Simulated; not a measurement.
Space group Fm-3m (No. 225). a = 5.670 Å, b = 5.670 Å, c = 5.670 Å, α = 90.00°, β = 90.00°, γ = 90.00°
```csv
atom,site,symmetry,x,y,z
Y,4b,m-3m,0.5000,0.0000,0.0000
P,4a,m-3m,0.0000,0.0000,0.0000
```

Equation of state of this YP structure (not necessarily the ground state), with shape and atoms relaxed at each volume where symmetry leaves them free. It has no gap at any of these volumes. Computed with an electronic-structure code, DFT PBE, scalar-relativistic, plane waves, PAW.

Settings: cutoff 420 eV, Γ-centred mesh 14×14×14 on the computed 2-atom cell, Gaussian smearing of 0.10 eV; no spin polarisation.

| V (Å³/atom) | E − E(largest V) (meV/atom) | P (GPa) |
| --- | --- | --- |
| 20.055 | 55.26 | 13.95 |
| 20.739 | 5.10 | 9.66 |
| 21.422 | -28.05 | 5.95 |
| 22.106 | -46.49 | 2.75 |
| 22.790 | -52.19 | -0.01 |
| 23.473 | -46.91 | -2.40 |
| 24.157 | -32.16 | -4.46 |
| 25.069 | 0.00 | -6.78 |

Problem. Fit a third-order Birch–Murnaghan equation to E(V).

Solution. V0 = 22.79 Å³/atom, B0 = 86 GPa, B0' = 3.9.

Cost: 8 runs of about 0.58 core-minutes in all, on Arm Neoverse V2 (shared hosts).